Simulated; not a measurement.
**Structure search for Al₂Cu**

Theory: DFT PBE, scalar-relativistic, plane waves, PAW. All cells share a 420 eV cutoff and Γ-centred k meshes spaced at most about 0.3 Å⁻¹ (about 0.25 or finer for metals, 2π included). No spin polarisation.

The zero of energy is the elements' standard structures at the same level; no fitted shifts are applied.

These are static total energies at zero pressure. The comparison covers the computed candidates alone. For metals, differences of a few meV/atom aren't resolved.

Invented guesses and database cells were relaxed alike, and ends that match in structure were merged. ΔE counts from the first row. Coordination counts all near atoms (those within 1.25 times the shortest distance at each site; a plus sign parts nearer from farther groups). The ends were matched against large subsets of the Crystallography Open Database and the Materials Project, so a missing match doesn't prove that a structure is unreported.

| # | reached from | type and space group | atoms | Å³/atom | coordination | ΔE (meV/atom) | gap on mesh (eV) | in databases |
| --- | --- | --- | --- | --- | --- | --- | --- | --- |
| 1 | a Materials Project cell (its symmetry changed) | fluorite, Fm-3m (No. 225) | 3 | 16.1 | Al 4+6, Cu 8 | 0 | 0.00 | Materials Project, symmetry changed |
| 2 | a cell as deposited in COD | I4/mcm (No. 140) | 6 | 14.9 | Al 15, Cu 10 | 23 | 0.00 | COD |
| 3 | MgGa2 type (P6_3/mmc) | P6_3/mmc (No. 194) | 6 | 14.8 | Al 12, Cu 6+6 | 82 | 0.00 | no match |
| 4 | Al and Cu ordered on fcc sites | P-3m1 (No. 164) | 3 | 14.8 | Al 12, Cu 6+6 | 85 | 0.00 | no match |
| 5 | Al and Cu ordered on fcc sites, changed on relaxing | I4/mmm (No. 139) | 3 | 14.7 | Al 12, Cu 12 | 93 | 0.00 | no match |
| 6 | Al and Cu ordered on hcp sites | P-6m2 (No. 187) | 6 | 14.7 | Al 12, Cu 12 | 131 | 0.00 | no match |
| 7 | a Materials Project cell | P4/mmm (No. 123) | 3 | 16.3 | Al 4+6, Cu 8+2 | 156 | 0.00 | Materials Project |
| 8 | Al and Cu ordered on hcp sites | P-3m1 (No. 164) | 6 | 14.8 | Al 12, Cu 12 | 179 | 0.00 | no match |
| 9 | Al and Cu ordered on bcc sites | P-3m1 (No. 164) | 3 | 15.3 | Al 3+8, Cu 6+2 | 219 | 0.00 | no match |
| 10 | Li2Pt type (P6/mmm) | P6/mmm (No. 191) | 3 | 15.7 | Al 11, Cu 14 | 378 | 0.00 | no match |
| 11 | anatase type (I4_1/amd) | anatase, I4_1/amd (No. 141) | 6 | 21.2 | Al 3+2, Cu 6 | 456 | 0.00 | no match |

The lowest: Space group Fm-3m (No. 225), cubic, a = 5.783 Å. Al is surrounded by 4 Cu at 2.50 Å and 6 Al at 2.89 Å; around Cu lie 8 Al at 2.50 Å. Its energy over the elements is −0.18 eV/atom. It lies below the elements, which doesn't yet make it stable against other compounds or structures. The Crystallography Open Database (COD) lists a cell that the form in I4/mcm (No. 140) matches; that form lies 23 meV/atom higher at this level, which the functional's error, temperature or pressure may reverse in nature.

```
Al Cu
1.0
     0.00000    2.89170    2.89170
     2.89170    0.00000    2.89170
     2.89170    2.89170    0.00000
Al Cu
2 1
Direct
  0.25000 0.25000 0.25000
  0.75000 0.75000 0.75000
  0.50000 0.50000 0.50000
```

The second: Space group I4/mcm (No. 140), tetragonal, a = 6.052 Å, c = 4.884 Å. Al is surrounded by 4 Cu at 2.58 Å, 1 Al at 2.72 Å, 2 Al at 2.90 Å and 8 Al at 3.11–3.22 Å; Cu is surrounded by 2 Cu at 2.44 Å and 8 Al at 2.58 Å. Counting all near atoms, the first has Al 4+6, Cu 8 and the second has Al 15, Cu 10. Cells relaxed within their symmetry can be saddle points. Some types were kept out of the candidates beforehand, so the set may lack a known form.
